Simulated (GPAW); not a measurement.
LuTe in GPAW: convergence with bands over the usual count

LuTe:

```
CELL_PARAMETERS angstrom
0.00000 2.98050 2.98050
2.98050 0.00000 2.98050
2.98050 2.98050 0.00000
ATOMIC_POSITIONS crystal
Lu 0.00000 0.00000 0.00000
Te 0.50000 0.50000 0.50000
```

```yaml
Program: GPAW 26.7.0
Task: convergence study
Functional: PBE
Potentials_or_basis: GPAW PAW data sets (gpaw-data 1.2.1)
Cutoff: 800 eV
Basis: pw
k_mesh: 6 × 6 × 6
Occupations: fermi-dirac, width 0.05 eV
Spin: no spin polarisation
```

These are the settings of the first run; the series varies bands over the usual count, with any setting tied to it.

Hardware: 1 thread of Arm Neoverse V2, on a shared host.

```csv
bands over the usual count,"energy less the tightest run, at zero smearing (meV/atom)",SCF cycles,CPU time (s),peak memory (GiB)
0.72,0.00,9,16,0.2
0.8,0.00,9,18,0.2
0.9,0.00,9,20,0.2
1,0.00,9,21,0.21
1.3,0.00,10,30,0.21
1.7,0.00,15,59,0.22
2.5,0.00,14,84,0.24
```

Against the tightest run, the energy stays within 1 meV/atom from 0.72 on. The tightest run that finished is the yardstick and may itself not be fully converged.

Caveat, for the tightest run too: one-centre terms of the f shell are cut off. The run has no spin-orbit coupling, so splittings on Lu, Te are missing.
